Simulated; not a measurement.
**Spin–orbit splittings in GeAs**

```
Ge As
1.0
    -1.85750    1.85750    2.91600
     1.85750   -1.85750    2.91600
     1.85750    1.85750   -2.91600
Ge As
1 1
Cartesian
  0.0000 0.0000 0.0000
  0.0000 0.0000 2.4144
```

Atoms are numbered in the order listed.

The geometry is COD entry 1528444, unchecked; take it as a test cell.

All numbers are computed: DFT, PBE, all-electron LAPW, scalar-relativistic; DFT, PBE, all-electron LAPW, Dirac equation with spin-orbit coupling.

Settings: a Γ-centred 14×14×14 k mesh, Fermi–Dirac smearing of 0.05 eV, basis error target 0.5 meV/atom, no spin polarisation.

Levels between -4 and 2 eV, each run counted from its own valence-band top where it has a gap, else its Fermi level. Scalar levels are listed once for both spins; with the coupling every spinor state is counted. Levels near the edges of the range can cross them.

Task: At Γ (0.000, 0.000, 0.000) the scalar-relativistic levels are -2.51, -0.94 (×2), -0.91. What are they with spin–orbit coupling?

Result: -2.50 (×2), -1.15 (×2), -0.82 (×2), -0.81 (×2).

Task: At S (0.351, 0.649, -0.351) the scalar-relativistic levels are -2.09, -0.36. What are they with spin–orbit coupling?

Result: -2.10 (×2), -0.37, -0.35.

Time and hardware: of two timed runs behind this (inputs of 2 atoms), the shorter needed 2.6 min of wall time and the longer 13 min, on one thread of AMD EPYC 7R43 (Zen 3) or Arm Neoverse V1. Launch command: `dft run input.yaml --threads 1 --pin off --max-ram 2048MiB --backend cpu --events-out ev --progress --plain --runs-dir out`. The hosts were shared, so the times are rough. The program was a development build.
